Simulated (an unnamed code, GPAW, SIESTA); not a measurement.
TiRh: programs and potentials compared

```
Rh Ti
1.0
     3.11520    0.00000    0.00000
     0.00000    3.11520    0.00000
     0.00000    0.00000    3.11520
Rh Ti
1 1
Direct
  0.00000 0.00000 0.00000
  0.50000 0.50000 0.50000
```

The cell comes from a database or a generator and needn't be the stable form of this composition.

Alike in all runs: task band structure; functional LDA; k mesh 9 × 9 × 9; occupations fermi-dirac, width 0.05 eV; no spin polarisation; no spin-orbit coupling. LDA stands for any of its common fits. Pressure is positive in compression and, in plane waves, holds the error of the finite cutoff.

```csv
program and potentials,plane-wave cutoff (eV),notes,pressure (GPa)
"unnamed code, all-electron LAPW, scalar-relativistic",-,-,-13.07
"SIESTA, files PseudoDojo sr-lda-0.4.1-standard, DZP (energy shift 0.003 Ry; two zetas on semicore shells)",-,atomic basis; 14.5 valence electrons an atom on average,-12.30
"GPAW, the program's PAW data sets (release 1.2.1) made for this functional",600,13.5 valence electrons an atom on average,?
```

Task: Estimate from the other rows what the run with GPAW, the program's PAW data sets (release 1.2.1) made for this functional gave.

Result: Pressure -12.42 GPa. The other rows, which needn't bracket it: pressure -13.07 to -12.30.

Wall time with 2 atoms in the input: LDA band structure in the unnamed code, 11 s on one thread of Intel Xeon at 2.7 GHz. Time covers all that its run computed. The hosts were shared with other jobs. The unnamed code was a development build.
